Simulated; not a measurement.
Runs of the program on EuO. It takes space group Fm-3m (No. 225, cubic). The conventional cell has a = 5.144 Å, b = 5.144 Å, c = 5.144 Å, α = 90.00°, β = 90.00°, γ = 90.00°. Eu (site symmetry m-3m) is surrounded by 6 O at 2.57 Å. Around O (site symmetry m-3m) lie 6 Eu at 2.57 Å.

```csv
task,level,spin,U,fixed moment (μB),cell,k mesh,smearing,points for each segment of the path,hubbard projectors,double counting,mesh quality,gap on the mesh (eV),pressure (GPa),moment (μB),relaxed volume (Å³/atom)
relaxation of cell and atoms,RPBE+D3(BJ),"collinear, ferromagnetic start",-,-,relaxed,9 × 9 × 9,fermi-dirac 0.05 eV,-,-,-,not flagged,-,0.0,6.82,(c)
relaxation of cell and atoms,RPBE+D4,"collinear, ferromagnetic start",-,-,relaxed,9 × 9 × 9,fermi-dirac 0.05 eV,-,-,-,not flagged,-,0.0,6.98,16.12
band structure,RPBE,"collinear, ferromagnetic start",-,-,as given,9 × 9 × 9,fermi-dirac 0.05 eV,14,-,-,not flagged,none,-0.6,6.99,-
single point,PBEsol,"collinear, ferromagnetic start",-,-,as given,9 × 9 × 9,gaussian 0.1 eV,-,-,-,not flagged,none,-9.1,6.97,-
single point,revPBE+D4+U,"collinear, program default start",Eu f U = 8 eV,0,as given,9 × 9 × 9,tetrahedron,-,ortho-atomic (the default),fll (the default),not flagged,-,-6.1,0.00,-
relaxation of cell and atoms,HSEsol,"collinear, ferromagnetic start",-,-,relaxed,5 × 5 × 5,fermi-dirac 0.05 eV,-,-,-,coarse,0.29,0.0,7.00,16.18
band structure,revPBE,"collinear, ferromagnetic start",-,-,as given,9 × 9 × 9,fermi-dirac 0.05 eV,14,-,-,not flagged,none,-1.5,6.99,-
relaxation of cell and atoms,PBEsol+D4,"collinear, ferromagnetic start",-,-,relaxed,9 × 9 × 9,fermi-dirac 0.05 eV,-,-,-,not flagged,-,0.0,6.86,(b)
relaxation of cell and atoms,revPBE,"collinear, ferromagnetic start",-,-,relaxed,9 × 9 × 9,fermi-dirac 0.05 eV,-,-,-,not flagged,-,0.0,6.98,(a)
band structure,BLYP,"collinear, ferromagnetic start",-,-,as given,9 × 9 × 9,fermi-dirac 0.05 eV,14,-,-,not flagged,none,0.0,6.95,-
band structure,HSEsol,"collinear, ferromagnetic start",-,-,as given,5 × 5 × 5,fermi-dirac 0.05 eV,4,-,-,coarse,-,-4.6,7.00,-
band structure,PBEsol,"non-collinear, ferromagnetic start, SOC",-,-,as given,7 × 7 × 7,fermi-dirac 0.05 eV,14,-,-,not flagged,none,-9.6,6.91,-
```

Alike in all rows: potentials or basis built-in PAW; cutoff (eV) 420.

Task: Estimate the missing entries.

Result: (a) 16.71; (b) 15.07; (c) 13.50.

Caveats: some runs use coarse meshes; the PAW data sets come from PBE, with cores solved anew for the run's functional, which leaves a small shift of forces and pressure; spin-orbit coupling is left out, which moves the levels of the heavy elements (some runs); a cell with one magnetic atom can't hold antiferromagnetic order, which such compounds often take (some runs); without U or exact exchange the f levels are misplaced, which can close gaps and shift moments and volumes (some runs); the plane-wave basis is chosen anew once the cell has moved, so the energies of steps on either side of that aren't comparable (some runs); the magnetic or orbital state may not be the lowest (some runs); the thresholds are loose for stress (some runs).

A k mesh can miss the band edges, and rows without SOC leave out spin-orbit coupling on Eu.

A gap of «none» marks a metal or a gap under the smearing width.

Time and hardware: 12 timed runs behind this (inputs of 2 atoms) needed 2.1 s to 3.3 min of wall time each (median 12 s), on 2 threads of various Arm Neoverse and Intel Xeon processors. For example: PBEsol single point, 2.1 s; BLYP band structure, 4.5 s; revPBE cell relaxation, 9.2 s; RPBE+D3(BJ) cell relaxation, 13 s; PBEsol band structure with spin-orbit coupling, 39 s; HSEsol band structure, 3.3 min. Launch command: `dft run input.yaml --threads 2 --pin off --max-ram 5632MiB --backend cpu --events-out ev --progress --plain --runs-dir out`. This isn't a like-for-like benchmark. The hosts were shared with other jobs. The program was a development build.
